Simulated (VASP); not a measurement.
Hf8Si7Se8 (a cell with a defect), 23 atoms in the cell. The cell holds a defect, 23 atoms: a = 7.224 Å, b = 7.224 Å, c = 8.278 Å, α = 90.00°, β = 90.00°, γ = 90.00°. 

| Item | Value |
| --- | --- |
| Program | VASP 6.6.1 |
| Task | single point |
| Functional | PBE |
| Potentials or basis | VASP PAW PBE potentials, release 64 (Hf_pv, Si, Se) |
| Cutoff | 520 eV |
| k mesh | 2 × 2 × 2 |
| Occupations | fermi-dirac, width 0.1 eV |
| Spin | no spin polarisation |
| Dipole correction | no |
| Further INCAR settings | LREAL = Auto; ALGO = Fast; EDIFF = 1e-06; NBANDS = 95 |

Potentials or basis: VASP PAW PBE potentials, release 64 (Hf_pv, Si, Se).

Command:

```bash
$ cat potpaw_PBE.64/Hf_pv/POTCAR potpaw_PBE.64/Si/POTCAR potpaw_PBE.64/Se/POTCAR > POTCAR
$ mpirun -np 1 vasp_std > vasp.out
```

Hardware: 1 thread of Intel(R) Xeon(R) 6975P-C (Granite Rapids), with other jobs on the host.

Estimate the wall time of this run.

It took 4.4 min on 1 thread of Intel(R) Xeon(R) 6975P-C (Granite Rapids), on a shared host, peak memory 0.52 GiB. Counts: scf iterations 19, k points 6.
